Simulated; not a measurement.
# CuWO4: two electronic states of one cell

An SCF can end in more than one state. Here CuWO4, a database structure at a slightly changed volume, is run from each state found earlier: which lies lowest, and what else changes?

Program: an electronic-structure code. Level of theory: DFT, PBE, with U_eff = 1.12 eV on W d, plane waves, PAW. These are calculated values, not measurements.

### Step 1. The system as given

Cell: a = 4.699 Å, b = 5.837 Å, c = 4.880 Å, α = 91.64°, β = 92.39°, γ = 82.93°. First neighbours, in Å of the first eight atoms: W1: 6 O at 1.77 to 2.21; W2: 6 O at 1.77 to 2.21; Cu3: 4 O at 1.95 to 2.00; Cu4: 4 O at 1.95 to 2.00; O5: 1 W at 1.77, 1 Cu at 1.95; O6: 1 W at 1.77, 1 Cu at 1.95; O7: 1 Cu at 1.96, 2 W at 2.00 to 2.03; O8: 1 Cu at 1.96, 2 W at 2.00 to 2.03.

As a file:

```
W Cu O
1.0
     4.69867    0.00000    0.00000
     0.71837    5.79218    0.00000
    -0.20350   -0.11549    4.87420
W Cu O
2 2 8
Direct
  0.02109 0.17346 0.25401
  0.97891 0.82654 0.74599
  0.49560 0.65960 0.24560
  0.50440 0.34040 0.75440
  0.25100 0.35430 0.42600
  0.74900 0.64570 0.57400
  0.21700 0.88250 0.43000
  0.78300 0.11750 0.57000
  0.73400 0.38030 0.09600
  0.26600 0.61970 0.90400
  0.78300 0.90750 0.05300
  0.21700 0.09250 0.94700
```

The states: A, Cu3 down, Cu4 up (collinear spin); B, Cu3 up, Cu4 up (collinear spin). Each run reads its own saved solution as saved_state.

### Step 2. Run from state A

The input, input.yaml:

```yaml
crystal:
  lattice:
    - [4.69866923, 0.0, 0.0]
    - [0.71837098, 5.79218317, 0.0]
    - [-0.20349891, -0.11549019, 4.8741963]
  atoms:
    - { symbol: W, position: [0.02109, 0.17346, 0.25401] }
    - { symbol: W, position: [0.97891, 0.82654, 0.74599] }
    - { symbol: Cu, position: [0.4956, 0.6596, 0.2456] }
    - { symbol: Cu, position: [0.5044, 0.3404, 0.7544] }
    - { symbol: O, position: [0.251, 0.3543, 0.426] }
    - { symbol: O, position: [0.749, 0.6457, 0.574] }
    - { symbol: O, position: [0.217, 0.8825, 0.43] }
    - { symbol: O, position: [0.783, 0.1175, 0.57] }
    - { symbol: O, position: [0.734, 0.3803, 0.096] }
    - { symbol: O, position: [0.266, 0.6197, 0.904] }
    - { symbol: O, position: [0.783, 0.9075, 0.053] }
    - { symbol: O, position: [0.217, 0.0925, 0.947] }
  symmetry: { detect: false, time_reversal: true }
kpoints:
  mp_grid: { grid: [4, 3, 4], shift: [0.5, 0.0, 0.0] }
magnetization:
  spin_polarized: true
scf:
  occupations: { method: fermi_dirac }
  lower_state_search: "off"
  max_iter: 200
hamiltonian:
  pseudopotentials: { kind: paw }
  xc: pbe
  hubbard:
    projectors: all-electron-ortho-atomic
    sites: [{ species: W, l: d, u_eff: 1.12 }]
basis:
  ecutwfc: 420
  fft_grid_basis: typed
output:
  forces: true
  stress: true
  eigenvalues: true
  bader: true
  populations: true
  elf: true
  write_potential: true
  volumetric_format: npy
  dos:
    e_range: [-12, 8]
    de: 0.05
    projected: { site_lists: { Cu: [Cu], O: [O], W: [W] } }
checkpoint:
  read: saved_state
```

Log (excerpt; [...] marks lines left out):

```text
Warning: checkpoint.read: basis.xc_grid differs: saved 1, current 2 (points along each axis for each point of the dense box; where the key is left out runs that use forces, runs that use the stress, dielectric runs by a finite field, finite-displacement phonons, runs of [...]
Warning: RAYON_NUM_THREADS=2 ignored (pool sized by the plan → 2); use --threads N
W: projections on atomic orbitals take those of the free atom [Kr 4d10 4f14] 5s2 5p6 5d4 6s2, of charge +0.00 (hamiltonian.pseudopotentials.projection_atoms); the dataset's partial waves leave at most 6.5e-5 of an orbital's norm unspanned inside its sphere
Cu: projections on atomic orbitals take those of the free atom [Ne] 3s2 3p6 3d10 4s1, of charge +0.00 (hamiltonian.pseudopotentials.projection_atoms); the dataset's partial waves leave at most 2.0e-6 of an orbital's norm unspanned inside its sphere
O: projections on atomic orbitals take those of the free atom [He] 2s2 2p4, of charge +0.00 (hamiltonian.pseudopotentials.projection_atoms); the dataset's partial waves leave at most 1.9e-8 of an orbital's norm unspanned inside its sphere
band count auto-derived: 74 (N_el = 114.0; filled up to band 57; 69 by the electrons, moments and atoms)
[...]
Pseudopotentials: kind: paw
Pseudopotential: W, paw, valence charge 14, recommended cutoff 420 eV (normal), W.paw
Pseudopotential: Cu, paw, valence charge 19, recommended cutoff 420 eV (normal), Cu.paw
Pseudopotential: O, paw, valence charge 6, recommended cutoff 420 eV (normal), O.paw
Functional definition: PBE
[...]
Crystal: 12 atoms, lattice volume = 132.654 Å³
[...]
  atom   4  Cu    -0.07774610     0.01333443    -0.20641016
  atom   5  O      0.31125468     0.30186890     0.31573942
  atom   6  O     -0.31125253    -0.30187115    -0.31573497
  atom   7  O      0.07319959    -0.09288713    -0.09055454
  atom   8  O     -0.07320214     0.09288968     0.09055750
[...]
--- Stress (GPa, compression-positive) ---
        6.606805       0.258538      -0.730707
        0.258539       7.217880       0.013015
       -0.730706       0.013017       7.388486
  P = ⅓ Tr σ = 7.0711 GPa (70.711 kbar)
--- Band table (eV; the first three rows and the last of 48) ---
[...]
Occupation matrices written to <dir>
--- Löwdin populations: 12 sites ---
  site symbol       q [e]    m [muB]
     0      W     12.1569     0.0100
     1      W     12.1569    -0.0100
     2     Cu     17.8050    -0.5272
     3     Cu     17.8050     0.5272
     4      O      6.6333     0.0594
     5      O      6.6333    -0.0594
     6      O      6.7509    -0.0627
     7      O      6.7509     0.0627
     8      O      6.7278     0.0110
     9      O      6.7278    -0.0110
    10      O      6.6528    -0.0005
    11      O      6.6528     0.0005
  spilling = 0.004794 (of n_electrons = 114.000000)
--- Bader charges: 12 sites ---
  site symbol  charge [e]  shift [e]    m [muB]
     0      W      2.9797     0.0081     0.0112
     1      W      2.9797     0.0081    -0.0112
     2     Cu      1.2252     0.0051    -0.5752
     3     Cu      1.2252     0.0051     0.5752
     4      O     -0.9936     0.0046     0.0515
     5      O     -0.9936     0.0046    -0.0515
     6      O     -1.1165     0.0019    -0.0508
     7      O     -1.1165     0.0019     0.0508
     8      O     -1.0380     0.0046     0.0083
     9      O     -1.0380     0.0046    -0.0083
    10      O     -1.0568     0.0021     0.0015
    11      O     -1.0567     0.0021    -0.0015
  estimated error of the sums over rays = 4.1e-4 e
```

It took 1.9 min on 2 threads of an Arm CPU, shared host; peak memory 0.71 GiB.

### Step 3. State A: levels and charges

Counts of states in windows (eV from the Fermi level; tetrahedra), total and projected:

| from | to | total | up | down | Cu d | O p | W d |
| --- | --- | --- | --- | --- | --- | --- | --- |
| -8.0 | -7.0 | 0.52 | 0.26 | 0.26 | 0.02 | 0.33 | 0.11 |
| -7.0 | -6.0 | 8.26 | 4.13 | 4.13 | 0.54 | 5.28 | 1.92 |
| -6.0 | -5.0 | 7.91 | 3.95 | 3.95 | 0.86 | 5.19 | 1.43 |
| -5.0 | -4.0 | 9.08 | 4.54 | 4.54 | 1.12 | 6.35 | 1.16 |
| -4.0 | -3.0 | 9.89 | 4.93 | 4.93 | 1.90 | 6.99 | 0.63 |
| -3.0 | -2.0 | 10.58 | 5.29 | 5.29 | 2.77 | 7.15 | 0.42 |
| -2.0 | -1.0 | 13.05 | 6.53 | 6.53 | 7.66 | 4.79 | 0.37 |
| -1.0 | 0.0 | 6.75 | 3.38 | 3.38 | 3.61 | 2.69 | 0.19 |
| 0.0 | 1.0 | 2.00 | 1.00 | 1.00 | 1.08 | 0.68 | 0.13 |
| 1.0 | 2.0 | 0.00 | 0.00 | 0.00 | 0.00 | 0.00 | 0.00 |
| 2.0 | 3.0 | 4.03 | 2.02 | 2.02 | 0.04 | 1.10 | 2.60 |
| 3.0 | 4.0 | 7.97 | 3.98 | 3.98 | 0.13 | 2.79 | 4.61 |

On the mesh the valence top lies at -0.28 eV and the conduction bottom at 0.22 eV on this scale.

Gathered by element (positive charge: electrons given up):

| element | atoms | Bader charge (e) | Bader volume (Å³) | Löwdin charge (e) | Bader moment, size (μB) |
| --- | --- | --- | --- | --- | --- |
| W | 2 | +2.98 | 9.2 | +1.84 | 0.01 |
| Cu | 2 | +1.23 | 9.4 | +1.20 | 0.58 |
| O | 8 | -1.12 to -0.99 | 11.6 to 12.2 | -0.75 to -0.63 | 0.00 to 0.05 |

The Löwdin projection spills 0.5 % of the electrons and depends on the orbitals chosen; where it disagrees with Bader's partition, neither is an observable.

Occupation eigenvalues of the Hubbard shells:

| atom | shell | spin | eigenvalues |
| --- | --- | --- | --- |
| W1 | d | up | 0.35 0.36 0.37 0.39 0.39 |
| W1 | d | down | 0.35 0.36 0.37 0.39 0.39 |
| W2 | d | up | 0.35 0.36 0.37 0.39 0.39 |
| W2 | d | down | 0.35 0.36 0.37 0.39 0.39 |

The main site moments: Cu3 down, Cu4 up.

### Step 4. Run from state B

The input, input.yaml:

```yaml
crystal:
  lattice:
    - [4.69866923, 0.0, 0.0]
    - [0.71837098, 5.79218317, 0.0]
    - [-0.20349891, -0.11549019, 4.8741963]
  atoms:
    - { symbol: W, position: [0.02109, 0.17346, 0.25401], spin: 0.0 }
    - { symbol: W, position: [0.97891, 0.82654, 0.74599], spin: 0.0 }
    - { symbol: Cu, position: [0.4956, 0.6596, 0.2456], spin: 0.07 }
    - { symbol: Cu, position: [0.5044, 0.3404, 0.7544], spin: 0.07 }
    - { symbol: O, position: [0.251, 0.3543, 0.426], spin: 0.6 }
    - { symbol: O, position: [0.749, 0.6457, 0.574], spin: 0.6 }
    - { symbol: O, position: [0.217, 0.8825, 0.43], spin: 0.6 }
    - { symbol: O, position: [0.783, 0.1175, 0.57], spin: 0.6 }
    - { symbol: O, position: [0.734, 0.3803, 0.096], spin: 0.6 }
    - { symbol: O, position: [0.266, 0.6197, 0.904], spin: 0.6 }
    - { symbol: O, position: [0.783, 0.9075, 0.053], spin: 0.6 }
    - { symbol: O, position: [0.217, 0.0925, 0.947], spin: 0.6 }
kpoints:
  mp_grid: { grid: [4, 3, 4], shift: [0.5, 0.0, 0.0] }
magnetization:
  spin_polarized: true
scf:
  occupations: { method: fermi_dirac }
  lower_state_search: "off"
  max_iter: 200
hamiltonian:
  pseudopotentials: { kind: paw }
  xc: pbe
  hubbard:
    projectors: all-electron-ortho-atomic
    sites: [{ species: W, l: d, u_eff: 1.12 }]
basis:
  ecutwfc: 420
  fft_grid_basis: typed
output:
  forces: true
  stress: true
  eigenvalues: true
  bader: true
  populations: true
  elf: true
  write_potential: true
  volumetric_format: npy
  dos:
    e_range: [-12, 8]
    de: 0.05
    projected: { site_lists: { Cu: [Cu], O: [O], W: [W] } }
checkpoint:
  read: saved_state
```

Log (excerpt; [...] marks lines left out):

```text
Warning: checkpoint.read: basis.xc_grid differs: saved 1, current 2 (points along each axis for each point of the dense box; where the key is left out runs that use forces, runs that use the stress, dielectric runs by a finite field, finite-displacement phonons, runs of [...]
Warning: RAYON_NUM_THREADS=2 ignored (pool sized by the plan → 2); use --threads N
W: projections on atomic orbitals take those of the free atom [Kr 4d10 4f14] 5s2 5p6 5d4 6s2, of charge +0.00 (hamiltonian.pseudopotentials.projection_atoms); the dataset's partial waves leave at most 6.5e-5 of an orbital's norm unspanned inside its sphere
Cu: projections on atomic orbitals take those of the free atom [Ne] 3s2 3p6 3d10 4s1, of charge +0.00 (hamiltonian.pseudopotentials.projection_atoms); the dataset's partial waves leave at most 2.0e-6 of an orbital's norm unspanned inside its sphere
[...]
--- Löwdin populations: 12 sites ---
  site symbol       q [e]    m [muB]
     0      W     12.1567     0.0123
     1      W     12.1567     0.0123
     2     Cu     17.7993     0.5509
     3     Cu     17.7993     0.5509
     4      O      6.6355     0.0843
     5      O      6.6355     0.0843
     6      O      6.7533     0.1002
     7      O      6.7533     0.1002
     8      O      6.7280     0.1583
     9      O      6.7280     0.1583
    10      O      6.6531     0.0338
    11      O      6.6531     0.0338
  spilling = 0.004807 (of n_electrons = 114.000000)
--- Bader charges: 12 sites ---
  site symbol  charge [e]  shift [e]    m [muB]
     0      W      2.9807     0.0081     0.0202
     1      W      2.9807     0.0081     0.0202
     2     Cu      1.2304     0.0051     0.6042
     3     Cu      1.2304     0.0051     0.6041
     4      O     -0.9955     0.0046     0.0721
     5      O     -0.9955     0.0046     0.0721
     6      O     -1.1190     0.0019     0.0856
     7      O     -1.1190     0.0019     0.0856
     8      O     -1.0396     0.0046     0.1372
     9      O     -1.0396     0.0046     0.1372
    10      O     -1.0570     0.0021     0.0297
    11      O     -1.0570     0.0021     0.0297
  estimated error of the sums over rays = 3.9e-4 e
```

Wall time 1.7 min (2 threads of an Arm CPU, shared host); peak memory 0.76 GiB.

### Step 5. What state B looks like

States per cell by energy window, from dos.tsv and pdos.tsv (tetrahedra; eV from the Fermi level):

| from | to | total | up | down | Cu d | O p | W d |
| --- | --- | --- | --- | --- | --- | --- | --- |
| -8.0 | -7.0 | 0.40 | 0.35 | 0.04 | 0.01 | 0.25 | 0.09 |
| -7.0 | -6.0 | 8.10 | 4.30 | 3.80 | 0.52 | 5.16 | 1.89 |
| -6.0 | -5.0 | 8.24 | 4.14 | 4.10 | 0.90 | 5.40 | 1.49 |
| -5.0 | -4.0 | 8.45 | 4.27 | 4.17 | 1.06 | 5.88 | 1.09 |
| -4.0 | -3.0 | 9.81 | 4.95 | 4.88 | 1.88 | 6.93 | 0.67 |
| -3.0 | -2.0 | 11.18 | 5.63 | 5.55 | 3.07 | 7.39 | 0.45 |
| -2.0 | -1.0 | 12.85 | 6.84 | 6.03 | 7.37 | 4.90 | 0.37 |
| -1.0 | 0.0 | 6.94 | 3.51 | 3.43 | 3.62 | 2.87 | 0.19 |
| 0.0 | 1.0 | 2.00 | 0.00 | 2.00 | 1.11 | 0.64 | 0.13 |
| 1.0 | 2.0 | 0.00 | 0.00 | 0.00 | 0.00 | 0.00 | 0.00 |
| 2.0 | 3.0 | 3.95 | 2.03 | 1.92 | 0.04 | 1.08 | 2.54 |
| 3.0 | 4.0 | 8.02 | 3.97 | 4.05 | 0.12 | 2.80 | 4.64 |

On the mesh the valence top lies at -0.12 eV and the conduction bottom at 0.11 eV on this scale.

By element, from the tables in the log (a charge is positive for electrons lost):

| element | atoms | Bader charge (e) | Bader volume (Å³) | Löwdin charge (e) | Bader moment, size (μB) |
| --- | --- | --- | --- | --- | --- |
| W | 2 | +2.98 | 9.2 | +1.84 | 0.02 |
| Cu | 2 | +1.23 | 9.4 | +1.20 | 0.60 |
| O | 8 | -1.12 to -1.00 | 11.6 to 12.2 | -0.75 to -0.63 | 0.03 to 0.14 |

The Löwdin projection spills 0.5 % of the electrons and depends on the orbitals chosen; where it disagrees with Bader's partition, neither is an observable.

Occupation eigenvalues of the Hubbard shells:

| atom | shell | spin | eigenvalues |
| --- | --- | --- | --- |
| W1 | d | up | 0.35 0.37 0.37 0.39 0.39 |
| W1 | d | down | 0.35 0.36 0.37 0.39 0.39 |
| W2 | d | up | 0.35 0.37 0.37 0.39 0.39 |
| W2 | d | down | 0.35 0.36 0.37 0.39 0.39 |

The main site moments: Cu3 up, Cu4 up.

### Step 6. Results

| state | free energy (meV/atom) | largest site moment (μB) | size of the net moment (μB/cell) | gap (eV) | pressure (GPa) | largest force (eV/Å) | SCF cycles |
| --- | --- | --- | --- | --- | --- | --- | --- |
| A | 0.0 | 0.58 | 0.00 | 0.50 | 7.1 | 0.60 | 10 |
| B | 3.8 | 0.60 | 1.90 | 0.23 | 7.1 | 0.63 | 11 |

State A lies lowest, 3.8 meV per atom under state B. Every run converged, so convergence alone does not show that a state is the lowest.

Keep in mind: a band edge lies within two smearing widths of the Fermi level; the gap is not wide against the smearing.
